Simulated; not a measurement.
**GeSe under changes of volume**

One of the cells (22.151 Å³/atom); the others are scaled copies at fixed shape and fractional positions:

```xyz
2
Lattice="0.0000 2.8085 2.8085 2.8085 0.0000 2.8085 2.8085 2.8085 0.0000" Properties=species:S:1:pos:R:3 pbc="T T T"
Se    2.8085    2.8085    2.8085
Ge    0.0000    0.0000    0.0000
```

Measurements of this composition are mostly on another form, of space group No. 62.

| Item | Value |
| --- | --- |
| Program | unnamed code |
| Functional | LDA |
| Potentials or basis | all-electron LAPW, scalar-relativistic |
| Cutoff | 213 eV (chosen from the basis error) |
| Basis error allowed | 0.001 eV/atom |
| k mesh | 8 × 8 × 8 |
| Occupations | fermi-dirac, width 0.05 eV |
| Spin | no spin polarisation |

```tsv
volume (Å³/atom)	energy over the lowest point (meV/atom)	pressure (GPa)	gap on the mesh (eV)
20.822	0.00	0.6	0.37
21.265	0.49	-0.9	0.30
21.708	?	?	?
22.151	12.74	-3.4	0.16
22.594	23.70	-4.5	0.10
23.037	37.38	-5.4	0.04
23.481	53.53	-6.2	0.02
```

Q: What does the run at 21.708 Å³/atom give?

A: Energy over the lowest point 4.87 meV/atom; pressure -2.2 GPa; gap on the mesh 0.23 eV.

Worked out: A Birch-Murnaghan fit of order 3 (a polynomial in V^(-2/3)) to the other rows has its minimum at 20.99 Å³/atom with B0 = V·E''(V) = 72 GPa and B' = 4.6. It gives 4.88 meV/atom at 21.708 Å³/atom, against the run's 4.87, and -dE/dV = -2.2 GPa, against -2.2.

Energies are extrapolated to zero smearing.

A mesh can miss the band edges. Spin-orbit coupling on Ge, Se is left out.

Timing: 6 timed runs behind this (LDA single point; inputs of 2 atoms) took 6.6 to 8.1 s of wall time each (median 7.2 s), on one thread of Arm Neoverse V1. Launch command: `dft run input.yaml --threads 1 --pin off --max-ram 3072MiB --backend cpu --events-out ev --progress --plain --runs-dir out`. The hosts were shared, so the times are rough. The program was a development build.
